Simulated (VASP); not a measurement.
**SnS: relaxation of cell and atoms with PBE**

Crystal: SnS.

```
Sn S
1.0
     0.00000    2.90000    2.90000
     2.90000    0.00000    2.90000
     2.90000    2.90000    0.00000
Sn S
1 1
Cartesian
  2.9000 2.9000 2.9000
  0.0000 0.0000 0.0000
```

Measurements of this composition are mostly on another form, of space group No. 62.

| Item | Value |
| --- | --- |
| Program | VASP 6.6.1 |
| Task | relaxation of cell and atoms |
| Functional | PBE |
| Potentials or basis | VASP PAW PBE potentials, release 64 (Sn, S) |
| Cutoff | 300 eV |
| k mesh | 5 × 5 × 5 |
| Occupations | gaussian, width 0.03 eV |
| Spin | no spin polarisation |
| Further INCAR settings | ALGO = Normal; EDIFF = 1e-06; IBRION = 2; EDIFFG = -0.01; NSW = 90; ISIF = 3 |

```yaml
Relaxed_volume: 24.65 Å³/atom
Relaxed_cell: a = 4.116 Å, b = 4.116 Å, c = 4.116 Å, α = 60.00°, β = 60.00°, γ = 60.00°
Space_group_after_relaxing_to_0.05_Å: Fm-3m (No. 225)
Energy_gained_by_relaxing: 0.5 meV/atom
Ionic_steps: 3
Pressure_after_relaxing: 0.0 GPa
```

Step by step:
```tsv
step	energy change (eV)	largest force (eV/Å)	pressure (GPa)	volume (Å³)
1	0.0000	0.0000	0.63	48.78
2	-0.0010	0.0000	-0.17	49.46
3	-0.0010	0.0000	0.00	49.31
```

Final structure:
```
CELL_PARAMETERS angstrom
0.00000 2.91050 2.91050
2.91050 0.00000 2.91050
2.91050 2.91050 0.00000
ATOMIC_POSITIONS crystal
Sn 0.50000 0.50000 0.50000
S 0.00000 0.00000 0.00000
```

Levels at points of the mesh, in eV from the Fermi level:
```
           k point  band 3  band 4  band 5  band 6  band 7  band 8
(0.00, 0.00, 0.00)   -2.43   -2.43   -2.43    4.91    4.91    4.91
```

It took 5.1 s on 1 thread of Intel(R) Xeon(R) Platinum 8488C (Sapphire Rapids), with other jobs on the host, peak memory 0.14 GiB.

Caveat: the cutoff is under 1.25 times the usual one of these potentials, so pressure, stress and relaxed cells hold a basis-set (Pulay) error; this odd mesh misses L, where the gap lies, so gap, dielectric constants and Born charges aren't listed. PBE usually gives volumes a little too large and moduli too small.
